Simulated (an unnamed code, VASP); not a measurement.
# Two plane-wave programs on MgO2

```
Mg O
1.0
     4.82861    0.00000    0.00000
     0.00000    4.82861    0.00000
     0.00000    0.00000    4.82861
Mg O
4 8
Direct
  0.00000 0.00000 0.00000
  0.50000 0.00000 0.50000
  0.50000 0.50000 0.00000
  0.00000 0.50000 0.50000
  0.58942 0.91058 0.08942
  0.91058 0.08942 0.58942
  0.08942 0.58942 0.91058
  0.41058 0.41058 0.41058
  0.58942 0.58942 0.58942
  0.91058 0.41058 0.08942
  0.08942 0.91058 0.41058
  0.41058 0.08942 0.91058
```

The cell is a database's computed one.

Alike in both runs: task relaxation of cell and atoms; functional BLYP; k mesh 6 × 6 × 6; occupations fermi-dirac, width 0.05 eV; no spin polarisation.

```csv
,VASP,unnamed code
version,VASP 6.6.1,unnamed code
potentials or method,"VASP PAW PBE potentials, release 64 (Mg, O)",unnamed-code PAW
plane-wave cutoff (eV),600,420
valence electrons in the cell,56,88
```

```tsv
	VASP	unnamed code	unnamed code less VASP
relaxed volume (Å³/atom)	9.93	9.96	+0.033
relaxed cell length with the largest relative difference (Å)	4.921	4.926	+0.0055
energy change over the relaxation (meV/atom)	-15	-15	+0.1
```

The two sets of potentials don't hold the same shells in valence.

Caveats: the PAW data sets were made with another functional, which shifts forces and pressure a little (VASP); the plane-wave basis is chosen anew once the cell has moved, so the energies of steps on either side of that aren't comparable (unnamed code); the pressure holds a Pulay correction of +1.0 GPa for the finite cutoff (unnamed code); the PAW data sets come from PBE, with cores solved anew for the run's functional, which leaves a small shift of forces and pressure (unnamed code). BLYP gaps usually lie below the measured ones, often by a third to a half. A k mesh can miss the band edges.

Cost of the runs:

- unnamed code: 15 s of wall time on 4 threads of an Arm Neoverse V2, started by `dft run input.yaml --threads 4 --pin off --max-ram 11264MiB --backend cpu --events-out ev --progress --plain --runs-dir out`.

Each run was timed once on a shared host, so it is rough. The unnamed code's time covers its whole relaxation, of 8 steps. The unnamed code was a development build.
